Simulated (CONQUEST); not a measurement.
**GeSe under changes of volume**

One of the cells (22.567 Å³/atom); the others are scaled copies at fixed shape and fractional positions:

```xyz
8
Lattice="3.8200 0.0000 0.0000 0.0000 4.3800 0.0000 0.0000 0.0000 10.7900" Properties=species:S:1:pos:R:3 pbc="T T T"
Se    0.9550    2.2031    1.5969
Se    0.9550    4.3669    6.9919
Se    2.8650    0.0131    3.7981
Se    2.8650    2.1769    9.1931
Ge    0.9550    0.4643    9.4844
Ge    0.9550    1.7257    4.0894
Ge    2.8650    2.6543    6.7006
Ge    2.8650    3.9157    1.3056
```

| Property | Result |
| --- | --- |
| Program | CONQUEST 1.3 |
| Functional | PBE |
| Potentials or basis | PseudoDojo NC PBE, SZ, grid of 36 × 48 × 108 points |
| k mesh | 7 × 6 × 3 |
| Occupations | fermi-dirac, width 0.05 eV |
| Spin | no spin polarisation |

| volume (Å³/atom) | energy over the lowest point (meV/atom) | pressure (GPa) | gap on the mesh (eV) | largest force (eV/Å) |
| --- | --- | --- | --- | --- |
| 21.213 | 244.12 | 21.5 | 0.63 | 2.628 |
| 21.664 | 187.48 | 18.8 | 0.68 | 2.374 |
| 22.115 | 138.25 | 16.3 | 0.73 | 2.139 |
| 22.567 | ? | ? | ? | ? |
| 23.018 | 58.48 | 12.1 | 0.82 | 1.710 |
| 23.469 | 26.75 | 10.4 | 0.85 | 1.509 |
| 23.921 | 0.00 | 8.6 | 0.88 | 1.318 |

Q: What does the run at 22.567 Å³/atom give?

A: Energy over the lowest point 95.43 meV/atom; pressure 14.2 GPa; gap on the mesh 0.77 eV; largest force 1.919 eV/Å.

Worked out: A Birch-Murnaghan fit of order 3 (a polynomial in V^(-2/3)) to the other rows has no minimum within the range. It gives 95.33 meV/atom at 22.567 Å³/atom, against the run's 95.43, and -dE/dV = 14.1 GPa, against 14.2. A parabola through the other rows of the gap, of slope 2.09 eV per unit of ln V there, gives 0.78 eV, against the run's 0.77.

Energies are extrapolated to zero smearing.

Caveats: the atomic basis is small; an odd mesh through Γ misses points on the zone boundary, where band edges often lie; the basis of atomic orbitals isn't converged, which shifts pressures, moduli and gaps; forces of over 1 eV/Å show positions far from the minimum, so gaps and moduli don't describe the material at rest. Spin-orbit coupling on Ge, Se is left out.

Time and hardware: 6 timed runs behind this (PBE equation of state) took 16 to 18 s of wall time each (median 17 s), on one thread of AMD EPYC 9R45 (Zen 5). Launch command: `Conquest`. The hosts were shared with other jobs.
